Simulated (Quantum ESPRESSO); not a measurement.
Here is a Quantum ESPRESSO 7.5 calculation.

pw.in

```
&CONTROL
  calculation = 'scf'
  prefix = 'pwscf'
  outdir = './tmp'
  pseudo_dir = './pseudo'
  tprnfor = .true.
  tstress = .true.
  disk_io = 'low'
/
&SYSTEM
  ibrav = 0
  A = 4.01707362
  nat = 2
  ntyp = 2
  ecutwfc = 84
  nbnd = 22
  occupations = 'smearing'
  smearing = 'fd'
  degauss = 0.00367493
/
&ELECTRONS
  conv_thr = 4d-10
  electron_maxstep = 120
  mixing_beta = 0.5
/
ATOMIC_SPECIES
Sn   118.7100 Sn.upf
As    74.9216 As.upf
CELL_PARAMETERS alat
   0.0000000000    0.7071067819    0.7071067819
   0.7071067819    0.0000000000    0.7071067819
   0.7071067819    0.7071067819    0.0000000000
ATOMIC_POSITIONS alat
Sn     0.0000000000    0.0000000000    0.0000000000
As     0.7071067819    0.7071067819    0.7071067819
K_POINTS automatic
8 8 8 0 0 0
```

bands.in

```
&CONTROL
  calculation = 'bands'
  prefix = 'pwscf'
  outdir = './tmp'
  pseudo_dir = './pseudo'
  disk_io = 'low'
  verbosity = 'high'
/
&SYSTEM
  ibrav = 0
  A = 4.01707362
  nat = 2
  ntyp = 2
  ecutwfc = 84
  nbnd = 22
  occupations = 'smearing'
  smearing = 'fd'
  degauss = 0.00367493
/
&ELECTRONS
  conv_thr = 1d-08
  electron_maxstep = 120
  mixing_beta = 0.5
  diago_full_acc = .true.
/
ATOMIC_SPECIES
Sn   118.7100 Sn.upf
As    74.9216 As.upf
CELL_PARAMETERS alat
   0.0000000000    0.7071067819    0.7071067819
   0.7071067819    0.0000000000    0.7071067819
   0.7071067819    0.7071067819    0.0000000000
ATOMIC_POSITIONS alat
Sn     0.0000000000    0.0000000000    0.0000000000
As     0.7071067819    0.7071067819    0.7071067819
K_POINTS crystal
60
 0.0000000000  0.0000000000  0.0000000000 1
 0.0625000000  0.0000000000  0.0625000000 1
 0.1250000000  0.0000000000  0.1250000000 1
 0.1875000000  0.0000000000  0.1875000000 1
 0.2500000000  0.0000000000  0.2500000000 1
 0.3125000000  0.0000000000  0.3125000000 1
 0.3750000000  0.0000000000  0.3750000000 1
 0.4375000000  0.0000000000  0.4375000000 1
 0.5000000000  0.0000000000  0.5000000000 1
 0.5000000000  0.0625000000  0.5625000000 1
 0.5000000000  0.1250000000  0.6250000000 1
 0.5000000000  0.1875000000  0.6875000000 1
 0.5000000000  0.2500000000  0.7500000000 1
 0.4375000000  0.3125000000  0.7500000000 1
 0.3750000000  0.3750000000  0.7500000000 1
 0.3375000000  0.3375000000  0.6750000000 1
 0.3000000000  0.3000000000  0.6000000000 1
 0.2625000000  0.2625000000  0.5250000000 1
 0.2250000000  0.2250000000  0.4500000000 1
 0.1875000000  0.1875000000  0.3750000000 1
 0.1500000000  0.1500000000  0.3000000000 1
 0.1125000000  0.1125000000  0.2250000000 1
 0.0750000000  0.0750000000  0.1500000000 1
 0.0375000000  0.0375000000  0.0750000000 1
 0.0000000000  0.0000000000  0.0000000000 1
 0.0625000000  0.0625000000  0.0625000000 1
 0.1250000000  0.1250000000  0.1250000000 1
 0.1875000000  0.1875000000  0.1875000000 1
 0.2500000000  0.2500000000  0.2500000000 1
 0.3125000000  0.3125000000  0.3125000000 1
 0.3750000000  0.3750000000  0.3750000000 1
 0.4375000000  0.4375000000  0.4375000000 1
 0.5000000000  0.5000000000  0.5000000000 1
 0.5250000000  0.4500000000  0.5250000000 1
 0.5500000000  0.4000000000  0.5500000000 1
 0.5750000000  0.3500000000  0.5750000000 1
 0.6000000000  0.3000000000  0.6000000000 1
 0.6250000000  0.2500000000  0.6250000000 1
 0.5833333333  0.2500000000  0.6666666667 1
 0.5416666667  0.2500000000  0.7083333333 1
 0.5000000000  0.2500000000  0.7500000000 1
 0.5000000000  0.2857142857  0.7142857143 1
 0.5000000000  0.3214285714  0.6785714286 1
 0.5000000000  0.3571428571  0.6428571429 1
 0.5000000000  0.3928571429  0.6071428571 1
 0.5000000000  0.4285714286  0.5714285714 1
 0.5000000000  0.4642857143  0.5357142857 1
 0.5000000000  0.5000000000  0.5000000000 1
 0.4821428571  0.4821428571  0.5357142857 1
 0.4642857143  0.4642857143  0.5714285714 1
 0.4464285714  0.4464285714  0.6071428571 1
 0.4285714286  0.4285714286  0.6428571429 1
 0.4107142857  0.4107142857  0.6785714286 1
 0.3928571429  0.3928571429  0.7142857143 1
 0.3750000000  0.3750000000  0.7500000000 1
 0.6250000000  0.2500000000  0.6250000000 1
 0.5937500000  0.1875000000  0.5937500000 1
 0.5625000000  0.1250000000  0.5625000000 1
 0.5312500000  0.0625000000  0.5312500000 1
 0.5000000000  0.0000000000  0.5000000000 1
```

Potentials or basis: PseudoDojo 0.4.1 SR PBE standard.

Launch:

```bash
$ OMP_NUM_THREADS=1 pw.x -in pw.in > pw.out
$ OMP_NUM_THREADS=1 pw.x -in bands.in > bands.out
```

(1) Estimate the pressure.

(2) Predict the band gap on the k mesh.

Results:

(1) 5.0 GPa.

(2) none (metal or under the smearing width).

Caveat: spin-orbit coupling is left out, which moves the levels of the heavy elements.

The PBE band structure behind this (2 atoms in its input) took 90 s on one thread of Arm Neoverse V1. The host was shared with other jobs, which can slow a run.
